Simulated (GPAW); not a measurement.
The system is NbRu.

```
Ru Nb
1.0
     3.18400    0.00000    0.00000
     0.00000    3.18400    0.00000
     0.00000    0.00000    3.18400
Ru Nb
1 1
Direct
  0.50000 0.50000 0.50000
  0.00000 0.00000 0.00000
```

```yaml
Program: GPAW 26.7.0
Task: relaxation of cell and atoms
Functional: PBEsol
Dispersion: D3
Potentials_or_basis: PAW data sets generated in the run's folder for this functional
Cutoff: 600 eV
Basis: pw
k_mesh: 8 × 8 × 8
Occupations: fermi-dirac, width 0.05 eV
Spin: no spin polarisation
```

At the start: pressure -15.4 GPa; volume 16.14 Å³/atom.

Problem. How do energy, volume and symmetry change on relaxing?

Solution. Over 4 steps the energy falls by 54.1 meV/atom and the volume is 15.07 Å³/atom (-6.6 %); space group Pm-3m (No. 221, to 0.05 Å).

The path:
```csv
step,energy change (eV),largest force (eV/Å),pressure (GPa),volume (Å³)
1,0.0000,0.0000,-15.43,32.28
2,-0.0792,0.0000,-8.50,31.22
3,-0.1080,0.0000,0.76,30.06
4,-0.1083,0.0000,-0.03,30.15
```

Final structure:
```cif
data_structure
_symmetry_space_group_name_H-M 'P 1'
_symmetry_Int_Tables_number 1
_cell_length_a 3.1123
_cell_length_b 3.1123
_cell_length_c 3.1123
_cell_angle_alpha 90.000
_cell_angle_beta 90.000
_cell_angle_gamma 90.000
_cell_volume 30.15
loop_
_atom_site_label
_atom_site_type_symbol
_atom_site_fract_x
_atom_site_fract_y
_atom_site_fract_z
_atom_site_occupancy
Ru1 Ru 0.50000 0.50000 0.50000 1
Nb1 Nb 0.00000 0.00000 0.00000 1
```

Caveat: the real-space grid changes only in steps as the cell moves; pairwise dispersion overbinds metals, which lowers pressure and volume.

The PBEsol+D3 cell relaxation behind this (2 atoms in its input) took 82 s of wall time on one thread of Arm Neoverse V1. The host was shared with other jobs, which can slow a run.
